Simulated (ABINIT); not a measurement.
Crystal: YN.

```
CELL_PARAMETERS angstrom
0.00000 2.64799 2.64799
2.64799 0.00000 2.64799
2.64799 2.64799 0.00000
ATOMIC_POSITIONS crystal
Y 0.00000 0.00000 0.00000
N 0.25000 0.25000 0.25000
```

The cell comes from a database or a generator and needn't be the stable form of this composition.

Base run:

| Item | Value |
| --- | --- |
| Program | ABINIT 10.8.3 (patched build) |
| Functional | PW91 |
| Potentials or basis | JTH PAW PBE v2.0 |
| Cutoff | 844 eV |
| k mesh | 9 × 9 × 9 |
| Occupations | fermi-dirac, width 0.05 eV |
| Spin | no spin polarisation |

Its results: band gap on the k mesh 2.11 eV, indirect (least direct gap 2.33 eV); pressure -1.5 GPa.

**Question.** After a change of settings the same cell gave: band gap on the k mesh 2.32 eV, indirect (least direct gap 2.44 eV); pressure 2.2 GPa. Which change was it?
A. functional from PW91 to BLYP
B. functional from PW91 to PBEsol
C. functional from PW91 to WC
D. functional from PW91 to PBE

**Answer.** A.

BLYP binds less tightly than PW91, so the same cell stands under more pressure.

Caveats: the PAW data sets were made with another functional, which shifts forces and pressure a little; an odd mesh through Γ misses points on the zone boundary, where band edges often lie.

Run times: 11 timed runs behind this (inputs of 2 atoms) took 26 to 87 s of wall time each (median 32 s), on one thread of Arm Neoverse V2. Of these: WC single point, 27 s; PBE single point, 32 s; PBEsol single point, 33 s; BLYP single point, 33 s; PW91 single point, 35 s. Launch command: `abinit run.abi > log 2>&1`. Each time covers all that its run computed. The hosts were shared, so the times are rough.
